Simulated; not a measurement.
A surface is cut from this relaxed crystal of HfO₂:

```
Hf O
1.0
     0.00000    2.54881    2.54881
     2.54881    0.00000    2.54881
     2.54881    2.54881    0.00000
Hf O
1 2
Direct
  0.00000 0.00000 0.00000
  0.25000 0.25000 0.25000
  0.75000 0.75000 0.75000
```

Miller indices refer to the conventional cell of Fm-3m (No. 225), a = 5.098 Å, b = 5.098 Å, c = 5.098 Å, α = 90.00°, β = 90.00°, γ = 90.00°. The bulk's gap is 3.75 eV.

Consider the (111) slab of 11 planes, 10.3 Å thick with 15 Å of vacuum as cut; outer planes O (top) and O (bottom), all atoms relaxed.

Computed with DFT PBE, scalar-relativistic, plane waves, PAW. Cutoff 420 eV; k points 9×9×1 on the computed 11-atom cell (Γ-centred); Gaussian smearing, width 0.05 eV; no spin polarisation. The cell repeats along c with a dipole correction in the vacuum.

The slab isn't stoichiometric (Hf3O8), so its surface energy depends on the chemical potentials; it is given with the excess atoms taken from the element's standard state, a limit at which the compound may itself be unstable, so the figure can be too low. This cut of an insulator is polar or leaves open shells, so the slab is metallic here; real surfaces compensate by reconstruction or adsorbates. The slab's middle planes relax by over 3 % too, so it holds no bulk-like region.

Q: Predict the surface energy with the excess atoms taken from the elements.

A: 4.83 J/m².

Q: Predict the gap of the slab on the mesh.

A: None (metal or semimetal).

Q: Predict the work function.

A: 9.56 eV.

Q: The top two planes lie 1.472 Å apart in the bulk. How does relaxation change this?

A: The spacing becomes 1.471 Å (0.0 %).

Spin-orbit coupling is left out, which matters for the bands of heavy elements.

The reference crystal is the fluorite-type form of HfO2, which isn't its usual structure.

Cost: 5 of the runs behind this (inputs of 2 to 11 atoms) needed 1.2 s to 2.8 min of wall time each (median 39 s), on 1 to 4 threads of AMD EPYC 9R45 (Zen 5) or virtual AMD Turin (Zen 5), where recorded. Of these: PBE cell relaxation (3 atoms), 1.2 s on 4 threads; PBE single point (11 atoms), 40 s on one thread; PBE relaxation (11 atoms), 2.8 min on one thread. Each time covers all that its run computed. Some hosts were shared with other jobs. The program was a development build.
